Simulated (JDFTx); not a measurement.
Crystal: TaC.

```
Ta C
1.0
     0.00000    2.22300    2.22300
     2.22300    0.00000    2.22300
     2.22300    2.22300    0.00000
Ta C
1 1
Cartesian
  0.0000 0.0000 0.0000
  2.2230 2.2230 2.2230
```

* Program: JDFTx 1.7.0 (patched build)
* Task: single point
* Functional: PBE
* Potentials or basis: PseudoDojo-SR-PBE-0.5-standard
* Cutoff: 1116 eV
* Density cutoff: 4463 eV
* k mesh: 10 × 10 × 10
* Occupations: fermi-dirac, width 0.05 eV
* Spin: no spin polarisation

On this cell: pressure 6.4 GPa; largest force zero by symmetry; band gap on the k mesh none (metal or under the smearing width).

The same run follows on a disturbed copy (atoms moved at random, drawn with an rms of 0.05 Å):

```
Ta C
1.0
     0.00000    2.22300    2.22300
     2.22300    0.00000    2.22300
     2.22300    2.22300    0.00000
Ta C
1 1
Direct
  0.01038 0.98886 0.98331
  0.49476 0.49546 0.50655
```

What does the disturbed cell give?

The energy (extrapolated to zero smearing) moves by +16.8 meV/atom; pressure 7.2 GPa; largest force 0.949 eV/Å; band gap on the k mesh none (metal or under the smearing width).

Forces in eV/Å, atoms in the order of the input:
```
Ta   0.886  0.219 -0.259
C   -0.886 -0.219  0.259
```

Stress tensor (GPa, compression positive):
```
8.67 0.00 0.01
0.00 6.37 0.00
0.01 0.00 6.43
```

Caveats: forces may be off by hundredths of an eV/Å (some runs).

Time and hardware: of two timed runs behind this (PBE single point; inputs of 2 atoms), the shorter needed 52 s of wall time and the longer 9.1 min, on one thread of Arm Neoverse V1. Launch command: `jdftx -c 1 -i TaC.in -o TaC.out`. The hosts were shared with other jobs.
